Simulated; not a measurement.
## Energy landscape near a BaCd structure

Theory: DFT PBE, scalar-relativistic, plane waves, PAW.

Plane waves to 420 eV, a k mesh through Γ of 10×10×10 on the computed 2-atom cell and Gaussian smearing (0.10 eV); no spin polarisation.

Reference cell:

```
CELL_PARAMETERS angstrom
4.25197 0.00000 0.00000
0.00000 4.25197 0.00000
0.00000 0.00000 4.25197
ATOMIC_POSITIONS crystal
Ba 0.00000 0.00000 0.00000
Cd 0.50000 0.50000 0.50000
```

Each variant moves atoms of this cell by the vectors given, if any (Å), and then applies a symmetric strain (tensor components, Cartesian axes). The reference cell isn't relaxed at this level. Energies are per atom at zero smearing, counted from the reference cell. Pressure is positive in compression.

1. strain (xx yy zz yz xz xy, %) -2.11 -2.11 -2.11 0.00 0.00 0.00
2. strain (xx yy zz yz xz xy, %) -3.01 -3.01 -3.01 0.00 0.00 0.00
3. strain (xx yy zz yz xz xy, %) -1.15 -1.15 -1.15 0.00 0.00 0.00
4. strain (xx yy zz yz xz xy, %) -0.15 -0.15 -0.15 0.00 0.00 0.00
5. strain (xx yy zz yz xz xy, %) 0.30 0.30 0.30 0.00 0.00 0.00
6. strain (xx yy zz yz xz xy, %) 3.86 3.86 3.86 0.00 0.00 0.00
7. strain (xx yy zz yz xz xy, %) -1.24 -1.24 -1.24 0.00 0.00 0.00
8. strain (xx yy zz yz xz xy, %) -3.62 -3.62 -3.62 0.00 0.00 0.00
9. strain (xx yy zz yz xz xy, %) -2.04 -0.90 -2.76 -0.29 -0.46 0.22; moves: Ba1 (-0.060, 0.032, -0.073); Cd2 (0.060, -0.032, 0.073)
10. strain (xx yy zz yz xz xy, %) -2.28 -2.28 -2.28 0.00 0.00 0.00
11. strain (xx yy zz yz xz xy, %) 0.04 0.04 0.04 0.00 0.00 0.00
12. no strain; moves: Ba1 (0.000, 0.000, 0.225)

The reference cell has pressure 0.18 GPa, largest force 0.000 eV/Å and gap none (metal).

Q: Order the variants by energy, lowest first.

A: 5 (-0.2 meV/atom), 11 (-0.1 meV/atom), 4 (0.3 meV/atom), 3 (4.5 meV/atom), 7 (5.1 meV/atom), 1 (13.1 meV/atom), 10 (15.2 meV/atom), 12 (19.3 meV/atom), 6 (23.9 meV/atom), 2 (25.7 meV/atom), 9 (30.4 meV/atom), 8 (36.7 meV/atom). Neighbours within 1 meV/atom are level.

Q: Order them by pressure, highest first.

A: 8 (3.02 GPa), 2 (2.45 GPa), 10 (1.81 GPa), 9 (1.74 GPa), 1 (1.67 GPa), 7 (1.00 GPa), 3 (0.94 GPa), 12 (0.43 GPa), 4 (0.27 GPa), 11 (0.15 GPa), 5 (0.00 GPa), 6 (-1.67 GPa).

Spin-orbit coupling is left out, which matters for the bands of heavy elements.

Time and hardware: 13 timed runs behind this (PBE single point; inputs of 2 atoms) took 2 to 31 s of wall time each (median 2.8 s), on one thread (processor not recorded). Launch command of the longest: `dft run input.yaml --threads 1 --pin off --max-ram 1331MiB --backend cpu --events-out ev --progress --plain --runs-dir out`. The program was a development build.
